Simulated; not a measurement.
The system is SrMn2As2.

```
Sr As Mn
1.0
     4.07631    0.00000    0.00000
    -2.03815    3.53019    0.00000
     0.00000    0.00000    7.35147
Sr As Mn
1 2 2
Cartesian
  0.0000 0.0000 0.0000
  0.0000 2.3535 2.0734
  2.0382 1.1767 5.2780
  0.0000 2.3535 4.5014
  2.0382 1.1767 2.8500
```

The cell is a database's computed one.

Base run:

| Quantity | Value |
| --- | --- |
| Program | unnamed code |
| Functional | PBEsol |
| Potentials or basis | built-in PAW |
| Cutoff | 420 eV (not typed: the program's choice for these potentials) |
| k mesh | 6 × 6 × 3 |
| Occupations | fermi-dirac, width 0.05 eV |
| Spin | collinear spin, ferromagnetic start |
| Starting moments | [0.0, 0.0, 0.0, 3.0, 3.0] μB |
| Fixed moment | 6 μB |

Its results: pressure -3.7 GPa; site moments Sr +0.02; As -0.08; Mn +2.80 μB; largest force 0.180 eV/Å.

Problem. The run is repeated on the same cell with these changes: fixed moment from 6 μB to 8 μB; moments at the start from [0.0, 0.0, 0.0, 3.0, 3.0] to [0.0, 0.0, 0.0, 4.0, 4.0]. What comes out?

Solution. Pressure 2.2 GPa; site moments Sr +0.08; As -0.02; Mn +3.43 μB; largest force 0.581 eV/Å.

Caveats: the total moment is fixed, so each spin has its own Fermi level; only a ferromagnetic start was run, and an antiferromagnetic order may lie lower in energy; the PAW data sets come from PBE, with cores solved anew for the run's functional, which leaves a small shift of forces and pressure; the thresholds are loose for stress.

Time and hardware: of two timed runs behind this (PBEsol single point; inputs of 5 atoms), the shorter needed 9.7 s of wall time and the longer 12 s, on one thread of Intel Xeon at 2.3 GHz. Launch command: `dft run input.yaml --threads 1 --pin off --max-ram 3584MiB --backend cpu --events-out ev --progress --plain --runs-dir out`. The hosts were shared, so the times are rough. The program was a development build.
